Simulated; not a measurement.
# ZrO2: interstitial B, part 2 of 4

What does interstitial B do to the electrons of ZrO2 (P2_1/c host)? The defect is relaxed in a supercell and its densities are compared with the perfect crystal's.

DFT PBE, scalar-relativistic, plane waves, PAW. The steps go on from the part before.

## (3) Relaxing the defect cell

Atoms within 3.2 Å of the site are nudged at random by about 0.03 Å, and the nearest get small starting moments, so that symmetry and spin can break.

input.yaml

```yaml
crystal:
  lattice:
    - [4.300938, -5.2023, 5.255159]
    - [-4.300938, -5.2023, -5.255159]
    - [5.996462, 5.2023, -5.255159]
  atoms:
    - { symbol: Zr, position: [0.11825, 0.87565, 0.0336] }
    - { symbol: Zr, position: [0.11825, 0.37565, 0.5336] }
    - { symbol: Zr, position: [0.61825, 0.37565, 0.0336] }
    - { symbol: Zr, position: [0.61825, 0.87565, 0.5336] }
    - { symbol: Zr, position: [0.59205, 0.58465, 0.7164] }
    - { symbol: Zr, position: [0.59205, 0.08465, 0.2164] }
    - { symbol: Zr, position: [0.09205, 0.08465, 0.7164] }
    - { symbol: Zr, position: [0.0826393851, 0.5837588919, 0.2087415213], spin: 0.5 }
    - { symbol: Zr, position: [0.38175, 0.12435, 0.4664] }
    - { symbol: Zr, position: [0.38175, 0.62435, 0.9664] }
    - { symbol: Zr, position: [0.8843651101, 0.6190953623, 0.4618531889] }
    - { symbol: Zr, position: [0.88175, 0.12435, 0.9664] }
    - { symbol: Zr, position: [0.90795, 0.41535, 0.7836] }
    - { symbol: Zr, position: [0.9108598682, 0.9199557206, 0.2865361004] }
    - { symbol: Zr, position: [0.4088587892, 0.9173988347, 0.7783796011] }
    - { symbol: Zr, position: [0.40795, 0.41535, 0.2836] }
    - { symbol: O, position: [0.34655, 0.88245, 0.9849] }
    - { symbol: O, position: [0.34655, 0.38245, 0.4849] }
    - { symbol: O, position: [0.84655, 0.38245, 0.9849] }
    - { symbol: O, position: [0.8452348516, 0.8791333798, 0.4817620785] }
    - { symbol: O, position: [0.146068405, 0.8622062809, 0.2669430942] }
    - { symbol: O, position: [0.14755, 0.36165, 0.7651] }
    - { symbol: O, position: [0.64755, 0.36165, 0.2651] }
    - { symbol: O, position: [0.64755, 0.86165, 0.7651] }
    - { symbol: O, position: [0.1552315487, 0.114945632, 0.5170080469] }
    - { symbol: O, position: [0.15345, 0.61755, 0.0151] }
    - { symbol: O, position: [0.65345, 0.61755, 0.5151] }
    - { symbol: O, position: [0.65345, 0.11755, 0.0151] }
    - { symbol: O, position: [0.35245, 0.13835, 0.2349] }
    - { symbol: O, position: [0.35245, 0.63835, 0.7349] }
    - { symbol: O, position: [0.8519551542, 0.6335484086, 0.2331228363], spin: 0.5 }
    - { symbol: O, position: [0.85245, 0.13835, 0.7349] }
    - { symbol: O, position: [0.86895, 0.6611, 0.86155] }
    - { symbol: O, position: [0.86895, 0.1611, 0.36155] }
    - { symbol: O, position: [0.36895, 0.1611, 0.86155] }
    - { symbol: O, position: [0.3655287163, 0.6613247707, 0.357621651] }
    - { symbol: O, position: [0.54955, 0.5074, 0.88845] }
    - { symbol: O, position: [0.54955, 0.0074, 0.38845] }
    - { symbol: O, position: [0.04955, 0.0074, 0.88845] }
    - { symbol: O, position: [0.0544623543, 0.5054067319, 0.3946155475], spin: 0.5 }
    - { symbol: O, position: [0.63105, 0.3389, 0.63845] }
    - { symbol: O, position: [0.63105, 0.8389, 0.13845] }
    - { symbol: O, position: [0.1339492909, 0.8382636571, 0.635840674], spin: 0.5 }
    - { symbol: O, position: [0.13105, 0.3389, 0.13845] }
    - { symbol: O, position: [0.95045, 0.4926, 0.61155] }
    - { symbol: O, position: [0.95045, 0.9926, 0.11155] }
    - { symbol: O, position: [0.4480617609, 0.9923266296, 0.6092790552] }
    - { symbol: O, position: [0.45045, 0.4926, 0.11155] }
    - { symbol: B, position: [0.0827494435, 0.7528123798, 0.4160931479], spin: 0.5 }
magnetization:
  spin_polarized: true
basis:
  ecutwfc: 420
  fft_grid_basis: typed
kpoints:
  mp_grid: { grid: [2, 2, 2] }
hamiltonian:
  xc: pbe
  pseudopotentials: { kind: paw }
scf:
  occupations: { method: gaussian, width: 0.05 }
output:
  forces: true
  stress: false
  eigenvalues: false
  bader: false
  write_density: false
  volumetric_format: npy
  populations: true
relax:
  adjacent_minimum: "off"
  max_steps: 30
  f_tol: 0.05
```

The run is started by

```
> dft run input.yaml --threads 4 --pin off --max-ram 10240MiB --backend cpu --events-out ev --progress --plain --runs-dir out
```

What it wrote:

```text
settings of this run that can trade accuracy for cost: output.eigenvalues: false. Do not mix this run's numbers with those of runs without the same settings; the input reference describes each key
Warning: RAYON_NUM_THREADS=4 ignored (pool sized by the plan → 4); use --threads N
Engine: dft, aarch64-unknown-linux-gnu
Pseudopotentials: kind: paw
Pseudopotential: Zr, paw, valence charge 12, recommended cutoff 420 eV (normal), Zr.paw
Pseudopotential: O, paw, valence charge 6, recommended cutoff 420 eV (normal), O.paw
Pseudopotential: B, paw, valence charge 3, recommended cutoff 420 eV (normal), B.paw
Functional definition: PBE
  parameter kappa = 0.804
  parameter beta = 0.06672455060314922
  exchange = pbe_x(kappa = kappa, mu = beta*pi^2/3)
  correlation = pbe_c(beta = beta)
Crystal: 49 atoms, lattice volume = 563.039 Å³
Basis set: ecut = 420 eV, 11017 PW (Γ), exchange–correlation on 120×120×128 points (8 copies of the dense FFT grid, shifted against one another)
Bands: 244, of which v1, the nominal top of the filled ones, is band 194 counted from 1 (193 counted from 0)
Symmetry: 1 space group operations
Space group: P1 (ITA 1), of the structure as read, at distance tolerance 8.3e-5 Å
Magnetic group: BNS 1.1 (UNI 1), of the structure as read, at distance tolerance 8.3e-5 Å
k-points: 8
Non-local potential: Zr, projectors of the file, l = 0: 3, l = 1: 2, l = 2: 2, l = 3: 2
Non-local potential: O, projectors of the file, l = 0: 2, l = 1: 2, l = 2: 1
Non-local potential: B, projectors of the file, l = 0: 2, l = 1: 2, l = 2: 1
PAW form: soft (Blöchl's): semilocal exchange-correlation on the pseudo side does not see the compensation charge
PAW one-centre angular grid: Zr, 590 points (default); XC on 64 Gauss nodes
PAW one-centre angular grid: O, 110 points (default); XC on 64 Gauss nodes
PAW one-centre angular grid: B, 110 points (default); XC on 64 Gauss nodes
Initial density: superposition of atomic densities (chi_scale 0.1, normalization cell, long waves kept (reshape's long-wave potential 0.07 eV rms))
Starting moments: Σ|m| = 2.5 μB on 5 of 49 sites
Initial wavefunctions: pseudopotential atomic-orbital guess
Functional: x = pbe(κ = 0.804, μ = 0.2195149727645171), c = pbe(β = 0.06672455060314922)
SCF iter   1: F=—  HF=-85325.504456 eV  |F-HF|=—  |Δ(HF+E_count)|=         —  Δρ=3.24e-2 (↑3.24e-2 ↓3.05e-2)  dr2=2.30e1  dr2_m=3.80e-1  M=1.000 μB ∫|m|=1.234 μB  β_m=0.30  ethr=3.10e-3  ⟨swp⟩=4.8  Hψ=14537  notcnv=0  defer=225
Mixer restart at iter 1: flushing history
preconditioner: auto → Resta (q_TF=auto, 2.563 Å⁻¹)  ε∞=5.9  [insulator: Δε(μ)=0.251 eV  Ē_g=11.387 eV  σ=0.050 eV  W_gap=1.00  n_scr=160 (ndim 8)  ℏωp=25.2 eV  f_vac=0.000  D(μ)=0.01/eV (n_scr^D=0)  ε∞_Penn≈5.9]
spin=Collinear: Resta preconditioning applied to the charge; magnetization (m = ρ↑ − ρ↓) channel mixes plain (no charge-response kernel on spin).
SCF iter   2: F=—  HF=-85326.109733 eV  |F-HF|=—  |Δ(HF+E_count)|=   6.05e-1  Δρ=2.22e-2 (↑2.20e-2 ↓2.22e-2)  dr2=1.10e1  dr2_m=2.28e-1  M=1.000 μB ∫|m|=1.180 μB  β_m=0.57  ethr=3.10e-3  ⟨swp⟩=2.0  Hψ=4603  notcnv=0  defer=700
SCF iter   3: F=—  HF=-85330.871935 eV  |F-HF|=—  |Δ(HF+E_count)|=    4.76e0  Δρ=7.59e-3 (↑7.42e-3 ↓7.59e-3)  dr2=1.54e0  dr2_m=2.91e-2  M=1.000 μB ∫|m|=1.088 μB  β_m=0.63  ethr=2.84e-3  ⟨swp⟩=2.5  Hψ=5852  notcnv=0  defer=700
SCF iter   4: F=—  HF=-85331.024532 eV  |F-HF|=—  |Δ(HF+E_count)|=   1.53e-1  Δρ=3.49e-3 (↑3.49e-3 ↓3.40e-3)  dr2=2.03e-1  dr2_m=4.31e-3  M=1.000 μB ∫|m|=1.058 μB  β_m=0.76  ethr=3.98e-4  ⟨swp⟩=2.3  Hψ=6666  notcnv=0  defer=694
SCF iter   5: F=—  HF=-85331.156774 eV  |F-HF|=—  |Δ(HF+E_count)|=         —  Δρ=1.54e-3 (↑1.35e-3 ↓1.54e-3)  dr2=5.74e-2  dr2_m=6.36e-4  M=1.000 μB ∫|m|=1.055 μB  β_m=0.76  ethr=5.24e-5  ⟨swp⟩=2.0  Hψ=6090  notcnv=0  defer=694
Mixer restart at iter 5: flushing history
SCF iter   6: F=—  HF=-85331.162831 eV  |F-HF|=—  |Δ(HF+E_count)|=   6.06e-3  Δρ=1.07e-3 (↑1.07e-3 ↓9.98e-4)  dr2=2.37e-2  dr2_m=1.01e-4  M=1.000 μB ∫|m|=1.054 μB  β_m=0.75  ethr=1.48e-5  ⟨swp⟩=2.0  Hψ=5984  notcnv=0  defer=694
SCF iter   7: F=—  HF=-85331.169016 eV  |F-HF|=—  |Δ(HF+E_count)|=   6.18e-3  Δρ=5.38e-4 (↑5.38e-4 ↓5.34e-4)  dr2=8.20e-3  dr2_m=1.28e-5  M=1.000 μB ∫|m|=1.053 μB  β_m=0.81  ethr=6.12e-6  ⟨swp⟩=2.0  Hψ=5974  notcnv=0  defer=694
SCF iter   8: F=—  HF=-85331.171957 eV  |F-HF|=—  |Δ(HF+E_count)|=   2.94e-3  Δρ=2.78e-4 (↑2.78e-4 ↓2.77e-4)  dr2=1.64e-3  dr2_m=1.44e-6  M=1.000 μB ∫|m|=1.053 μB  β_m=0.71  ethr=2.12e-6  ⟨swp⟩=2.0  Hψ=6012  notcnv=0  defer=694
SCF iter   9: F=—  HF=-85331.172534 eV  |F-HF|=—  |Δ(HF+E_count)|=   5.77e-4  Δρ=5.65e-5 (↑5.65e-5 ↓5.52e-5)  dr2=9.00e-5  dr2_m=1.82e-6  M=1.000 μB ∫|m|=1.053 μB  β_m=0.81  ethr=4.24e-7  ⟨swp⟩=2.0  Hψ=6013  notcnv=0  defer=694
SCF iter  10: F=—  HF=-85331.172626 eV  |F-HF|=—  |Δ(HF+E_count)|=   9.20e-5  Δρ=2.90e-5 (↑2.85e-5 ↓2.90e-5)  dr2=1.71e-5  dr2_m=9.60e-8  M=1.000 μB ∫|m|=1.053 μB  β_m=0.79  ethr=2.33e-8  ⟨swp⟩=2.0  Hψ=5812  notcnv=0  defer=694
SCF iter  11: F=-85331.172631 eV  HF=-85331.172633 eV  |F-HF|=2.27e-6  |Δ(HF+E_count)|=   7.14e-6  Δρ=1.84e-5 (↑1.60e-5 ↓1.84e-5)  dr2=5.82e-6  dr2_m=8.47e-8  M=1.000 μB ∫|m|=1.053 μB  ethr=4.41e-9  ⟨swp⟩=1.0  Hψ=9892  notcnv=0
SCF 1 converged in 11 iterations: F = -85331.172631 eV  dr2 = 5.82e-6
relax step   1: F+E_penalty+E_count = -85331.17263100 eV  Δ(F+E_penalty+E_count) = +0.000e0 eV  max|allowed force component| = 5.849e0 eV/Å  Δτ_max = 0.0000 Å  (11 SCF iters, dr2 threshold 6.25e-5 eV, accepted)
[... from here on, the SCF cycles and remarks between the steps are left out ...]
relax step   2: F+E_penalty+E_count = -85332.76372868 eV  Δ(F+E_penalty+E_count) = -1.591e0 eV  max|allowed force component| = 2.995e0 eV/Å  Δτ_max = 0.1603 Å  (8 SCF iters, dr2 threshold 1.00e-4 eV, accepted)
relax step   3: F+E_penalty+E_count = -85333.90266385 eV  Δ(F+E_penalty+E_count) = -1.139e0 eV  max|allowed force component| = 3.738e0 eV/Å  Δτ_max = 0.1890 Å  (7 SCF iters, dr2 threshold 1.00e-4 eV, accepted)
relax step   4: F+E_penalty+E_count = -85334.97429175 eV  Δ(F+E_penalty+E_count) = -1.072e0 eV  max|allowed force component| = 2.242e0 eV/Å  Δτ_max = 0.1952 Å  (8 SCF iters, dr2 threshold 1.00e-4 eV, accepted)
relax step   5: F+E_penalty+E_count = -85335.42284820 eV  Δ(F+E_penalty+E_count) = -4.486e-1 eV  max|allowed force component| = 2.972e0 eV/Å  Δτ_max = 0.1965 Å  (7 SCF iters, dr2 threshold 1.00e-4 eV, accepted)
relax step   6: F+E_penalty+E_count = -85335.51695972 eV  Δ(F+E_penalty+E_count) = -9.411e-2 eV  max|allowed force component| = 1.727e0 eV/Å  Δτ_max = 0.2000 Å  (7 SCF iters, dr2 threshold 1.00e-4 eV, accepted)
relax step   7: F+E_penalty+E_count = -85335.50902446 eV  Δ(F+E_penalty+E_count) = +7.935e-3 eV  max|allowed force component| = 1.047e0 eV/Å  Δτ_max = 0.2000 Å  (7 SCF iters, dr2 threshold 1.00e-4 eV, rejected (line search))
relax step   8: F+E_penalty+E_count = -85335.67421435 eV  Δ(F+E_penalty+E_count) = -1.573e-1 eV  max|allowed force component| = 1.511e-1 eV/Å  Δτ_max = 0.0976 Å  (10 SCF iters, accepted)
relax step   9: F+E_penalty+E_count = -85335.68005087 eV  Δ(F+E_penalty+E_count) = -5.837e-3 eV  max|allowed force component| = 7.276e-2 eV/Å  Δτ_max = 0.0178 Å  (8 SCF iters, accepted)
relax step  10: F+E_penalty+E_count = -85335.68016368 eV  Δ(F+E_penalty+E_count) = -1.128e-4 eV  max|allowed force component| = 2.626e-1 eV/Å  Δτ_max = 0.0490 Å  (9 SCF iters, accepted)
relax step  11: F+E_penalty+E_count = -85335.68818371 eV  Δ(F+E_penalty+E_count) = -8.020e-3 eV  max|allowed force component| = 2.757e-1 eV/Å  Δτ_max = 0.0288 Å  (6 SCF iters, dr2 threshold 1.60e-5 eV, accepted)
relax step  12: F+E_penalty+E_count = -85335.68656531 eV  Δ(F+E_penalty+E_count) = +1.618e-3 eV  max|allowed force component| = 4.597e-1 eV/Å  Δτ_max = 0.1975 Å  (7 SCF iters, dr2 threshold 7.60e-5 eV, rejected (line search))
relax step  13: F+E_penalty+E_count = -85335.73631581 eV  Δ(F+E_penalty+E_count) = -4.813e-2 eV  max|allowed force component| = 1.443e-1 eV/Å  Δτ_max = 0.0988 Å  (10 SCF iters, accepted)
relax step  14: F+E_penalty+E_count = -85335.76362076 eV  Δ(F+E_penalty+E_count) = -2.730e-2 eV  max|allowed force component| = 1.023e-1 eV/Å  Δτ_max = 0.1000 Å  (7 SCF iters, dr2 threshold 5.70e-6 eV, accepted)
relax step  15: F+E_penalty+E_count = -85335.56304155 eV  Δ(F+E_penalty+E_count) = +2.006e-1 eV  max|allowed force component| = 1.225e0 eV/Å  Δτ_max = 0.1474 Å  (8 SCF iters, dr2 threshold 2.87e-6 eV, rejected (line search))
relax step  16: F+E_penalty+E_count = -85335.77219718 eV  Δ(F+E_penalty+E_count) = -8.576e-3 eV  max|allowed force component| = 2.507e-1 eV/Å  Δτ_max = 0.0737 Å  (10 SCF iters, accepted)
relax step  17: F+E_penalty+E_count = -85335.79479999 eV  Δ(F+E_penalty+E_count) = -2.260e-2 eV  max|allowed force component| = 3.172e-1 eV/Å  Δτ_max = 0.0734 Å  (6 SCF iters, dr2 threshold 3.16e-5 eV, accepted)
relax step  18: F+E_penalty+E_count = -85335.89366632 eV  Δ(F+E_penalty+E_count) = -9.887e-2 eV  max|allowed force component| = 8.029e-1 eV/Å  Δτ_max = 0.1101 Å  (6 SCF iters, dr2 threshold 1.00e-4 eV, accepted)
relax step  19: F+E_penalty+E_count = -85336.19923974 eV  Δ(F+E_penalty+E_count) = -3.056e-1 eV  max|allowed force component| = 7.832e-1 eV/Å  Δτ_max = 0.1649 Å  (6 SCF iters, dr2 threshold 1.00e-4 eV, accepted)
relax step  20: F+E_penalty+E_count = -85335.93026882 eV  Δ(F+E_penalty+E_count) = +2.690e-1 eV  max|allowed force component| = 4.365e0 eV/Å  Δτ_max = 0.1657 Å  (7 SCF iters, dr2 threshold 1.00e-4 eV, rejected (line search))
relax step  21: F+E_penalty+E_count = -85336.29123937 eV  Δ(F+E_penalty+E_count) = -9.200e-2 eV  max|allowed force component| = 5.617e-1 eV/Å  Δτ_max = 0.0828 Å  (11 SCF iters, accepted)
relax step  22: F+E_penalty+E_count = -85336.31247408 eV  Δ(F+E_penalty+E_count) = -2.123e-2 eV  max|allowed force component| = 3.305e-1 eV/Å  Δτ_max = 0.0452 Å  (5 SCF iters, dr2 threshold 1.00e-4 eV, accepted)
relax step  23: F+E_penalty+E_count = -85336.32046257 eV  Δ(F+E_penalty+E_count) = -7.988e-3 eV  max|allowed force component| = 2.651e-1 eV/Å  Δτ_max = 0.0659 Å  (7 SCF iters, dr2 threshold 3.78e-5 eV, accepted)
relax step  24: F+E_penalty+E_count = -85336.33160488 eV  Δ(F+E_penalty+E_count) = -1.114e-2 eV  max|allowed force component| = 7.715e-2 eV/Å  Δτ_max = 0.0206 Å  (6 SCF iters, dr2 threshold 2.43e-5 eV, accepted)
relax step  25: F+E_penalty+E_count = -85336.33639038 eV  Δ(F+E_penalty+E_count) = -4.786e-3 eV  max|allowed force component| = 1.745e-1 eV/Å  Δτ_max = 0.0322 Å  (14 SCF iters, accepted)
relax step  26: F+E_penalty+E_count = -85336.31911328 eV  Δ(F+E_penalty+E_count) = +1.728e-2 eV  max|allowed force component| = 5.784e-1 eV/Å  Δτ_max = 0.0865 Å  (13 SCF iters, dr2 threshold 2.58e-6 eV, rejected (line search))
relax step  27: F+E_penalty+E_count = -85336.34639135 eV  Δ(F+E_penalty+E_count) = -1.000e-2 eV  max|allowed force component| = 1.806e-1 eV/Å  Δτ_max = 0.0182 Å  (18 SCF iters, accepted)
relax step  28: F+E_penalty+E_count = -85336.26684757 eV  Δ(F+E_penalty+E_count) = +7.954e-2 eV  max|allowed force component| = 8.149e-1 eV/Å  Δτ_max = 0.0976 Å  (7 SCF iters, dr2 threshold 3.26e-5 eV, rejected (line search))
relax step  29: F+E_penalty+E_count = -85336.33349924 eV  Δ(F+E_penalty+E_count) = +1.289e-2 eV  max|allowed force component| = 3.034e-1 eV/Å  Δτ_max = 0.0484 Å  (10 SCF iters, rejected (line search))
relax step  30: F+E_penalty+E_count = -85336.35556840 eV  Δ(F+E_penalty+E_count) = -9.177e-3 eV  max|allowed force component| = 1.382e-1 eV/Å  Δτ_max = 0.0242 Å  (11 SCF iters, accepted)
Step failed. What follows is not a result of the run: it is the report of the last solve that finished, which converged after 11 SCF iterations.
Magnetization: 0.0001 μB (193.5001 up, 193.4999 down)
Absolute magnetization: 0.0002 μB (∫|ρ↑−ρ↓|, with the PAW one-centre terms)
Spin contamination: 0.0000 ħ² per cell (⟨S²⟩ above its minimum at these occupations)
Per-site moments (μB) at R_I (Å): [(7.603247055123706e-7, 0.8420747877178383), (1.927252433308008e-6, 0.8398482851840283), (1.0097173731602356e-6, 0.8499322432565604), (3.0591094430288852e-6, 0.8430808104968595), (1.4406715477325273e-6, 0.8411733657922953), (1.32631779926279e-6, 0.8454435840060706), (1.639716843436675e-6, 0.8359734256779672), (2.1505612635781563e-6, 0.8568650030470095), (1.58039584026257e-6, 0.8397280688391451), (1.178536941946596e-6, 0.8389604530717626), (2.885923390565196e-6, 0.8567784586029104), (1.1552200906454802e-6, 0.8280970150551169), (-2.3414604578439443e-7, 0.8569084052133745), (7.10536512638645e-6, 0.8551491637731098), (1.0134348743561374e-5, 0.8585834567716446), (9.628005036789097e-8, 0.8384142464795018), (-1.910573660638431e-8, 0.8690906989146778), (1.808631335856674e-8, 0.8902937555972444), (6.817367175916508e-8, 0.8742651996460296), (-5.600979246577545e-7, 0.8798462050129249), (1.497797012438395e-8, 0.856846356216096), (-2.62194277570056e-7, 0.8568814765767332), (2.9228290013221444e-7, 0.8931673490710768), (-4.4401903138035115e-7, 0.885119219234357), (2.185880223088601e-8, 0.8781923818420467), (-1.1830983899914569e-7, 0.8862109064569246), (-2.534575082885958e-7, 0.8992533401497542), (5.767739066212627e-7, 0.8585834567716446), (-1.617569806280289e-7, 0.8664132150534983), (-1.6606555560408105e-7, 0.8796665930679817), (3.717528514021076e-7, 0.8763362390097814), (-1.4933380447604806e-7, 0.8903912316690645), (1.601754061154248e-7, 0.8420747877178383), (-5.179053374855714e-7, 0.8449116718500327), (-3.920728972689927e-7, 0.8499322432565604), (-6.661333074119353e-7, 0.8430808104968595), (-1.620021947419825e-7, 0.8411733657922953), (-1.7751418874464475e-7, 0.8483029147391834), (-2.108560120307919e-7, 0.8359734256779672), (9.230905140084177e-7, 0.8398482851840283), (7.227843783404996e-8, 0.8397280688391451), (-5.705382674640249e-7, 0.8476602421606285), (-6.611302161394424e-7, 0.583465597887992), (1.1700041970611091e-7, 0.8280970150551169), (3.9088410280973836e-8, 0.8567784586029104), (-3.192983111248021e-7, 0.8466440833696902), (1.177111398032125e-6, 0.5920679039358914), (-1.0323696096689392e-7, 0.8384142464795018), (5.164207952441032e-6, 0.583465597887992)]
Free energy (F): -85336.355568 eV
Harris-Foulkes:  -85336.355568 eV  (|F-HF|=2.30e-9)
Internal energy: -85336.347862 eV  (E = F + TS)
E sigma→0 (E₀):  -85336.351715 eV
Entropy (-TS):   -0.007706 eV (-0.157 meV/atom)
Fermi energy:    14.440085 eV
--- Per-component energies (eV) ---
  E_band       = -1368.868834
  E_kinetic    = 11065.909526
  E_local      = -20152.969472  (includes V_loc(G=0)·N_el)
  E_nonlocal   = 2761.035911
  E_hartree    = 6763.751460
  E_xc         = -5022.894088
  E_vxc        = -6162.416596  (∫ρ·V_xc dr)
  E_paw        = -52385.232995  (= ΣΔE_a)
  E_vpaw       = -2408.009958  (= ΣTr[D̂ρ^β])
  E_aug_tail   = 0.079817  (compensation charges beyond the density's cutoff)
  E_ewald      = -28366.028021
  E_smearing   = -0.007706  (= −TS)
  E_closure    = -0.000000  (closes the sum)
  Σ components = -85336.355568   (vs F -85336.355568, Δ=0.00e0)
--- Forces (eV/Å), atoms counted from 1 ---
  atom   1  Zr     0.00666816    -0.00777298    -0.01356606
  atom   2  Zr    -0.00383159     0.01260760     0.01059545
  atom   3  Zr    -0.02075363     0.02114602    -0.00755376
  atom   4  Zr     0.01370390    -0.00098845     0.00615305
  atom   5  Zr     0.01772484    -0.00459679    -0.01791446
  atom   6  Zr    -0.00284207     0.01079031    -0.00258831
  atom   7  Zr    -0.02616208     0.00645596    -0.00723545
  atom   8  Zr     0.03320181    -0.03035586    -0.13822531
  atom   9  Zr    -0.02523678     0.01608066     0.01466307
  atom  10  Zr    -0.01827156     0.00121593     0.01604814
  atom  11  Zr    -0.01534468     0.02320510     0.01654627
  atom  12  Zr     0.00337087     0.02130174     0.04325794
  atom  13  Zr    -0.01046225     0.00322685     0.01803719
  atom  14  Zr    -0.05466374    -0.01667186     0.00564757
  atom  15  Zr     0.01772799    -0.00367582    -0.01229790
  atom  16  Zr     0.01837018    -0.00949014     0.01540483
  atom  17  O     -0.03612106    -0.00089996     0.01177084
  atom  18  O      0.00873005    -0.00254434    -0.00999152
  atom  19  O      0.02396962    -0.01098597    -0.00555851
  atom  20  O      0.01547641     0.00771829     0.02222193
  atom  21  O      0.03150549     0.00567573    -0.02372281
  atom  22  O      0.00529876    -0.01476324    -0.01254702
  atom  23  O      0.01393249    -0.00562923    -0.00398847
  atom  24  O     -0.01258846    -0.02392954    -0.01490893
  atom  25  O      0.01491481     0.00853776     0.01552653
  atom  26  O      0.00634121     0.01373180     0.00687835
  atom  27  O      0.02090876     0.01215179    -0.00322478
  atom  28  O     -0.01829833    -0.00493210     0.00014325
  atom  29  O     -0.00208913    -0.00042692    -0.01045613
  atom  30  O     -0.04651806    -0.00034698     0.00352725
  atom  31  O      0.03213490    -0.01003839    -0.02081326
  atom  32  O     -0.01425308     0.00296303    -0.00716348
  atom  33  O      0.00476394     0.00264112     0.01044632
  atom  34  O     -0.00757397     0.00351558     0.00248735
  atom  35  O      0.02123152    -0.00698212    -0.00037887
  atom  36  O     -0.02622277     0.01445489    -0.02855689
  atom  37  O      0.00742039     0.00684406     0.01313874
  atom  38  O      0.00057180     0.00229869     0.00517550
  atom  39  O      0.00426296     0.00230967     0.00153308
  atom  40  O      0.01546116     0.01749992     0.00708863
  atom  41  O      0.01285574    -0.00517632    -0.00400520
  atom  42  O      0.04220203    -0.03728439    -0.01346035
  atom  43  O     -0.03496655    -0.02482172     0.04610061
  atom  44  O      0.00189698    -0.01821865    -0.01111702
  atom  45  O     -0.00382354    -0.00236024    -0.00099319
  atom  46  O     -0.00450094     0.00904840    -0.01656331
  atom  47  O      0.02758994     0.00691953     0.06760575
  atom  48  O     -0.00599597    -0.01208966    -0.00761523
  atom  49  B     -0.03170282     0.02263784     0.03445854
  max |Σ_I F_I| component: 1.37e-5 eV/Å
End of that report.
Error: geometry relaxation did not converge after 30 steps: max|allowed force component| = 1.38e-1 eV/Å (threshold 5.0e-2). Raise `relax.max_steps` over both its present limit and 30, loosen `relax.f_tol`, or start from a geometry closer to equilibrium. Where this run's directory can be resumed (`checkpoint.write`), a resume goes on for up to `relax.max_steps` more
```

It took 27 min on 4 threads of Arm Neoverse V2, shared host; peak memory 3.8 GiB.

```csv
step,energy from step 1 (eV),largest force component (eV/Å)
1,0.000,5.849
3,-2.730,3.738
5,-4.250,2.972
7,-4.336,1.047
9,-4.507,0.073
11,-4.516,0.276
13,-4.564,0.144
15,-4.390,1.225
17,-4.622,0.317
19,-5.027,0.783
21,-5.119,0.562
23,-5.148,0.265
25,-5.164,0.175
27,-5.174,0.181
29,-5.161,0.303
```

The walk ended before the forces met the tolerance; the lowest geometry on it is used below, as a partly relaxed defect.

(Continued in part 3 of 4.)
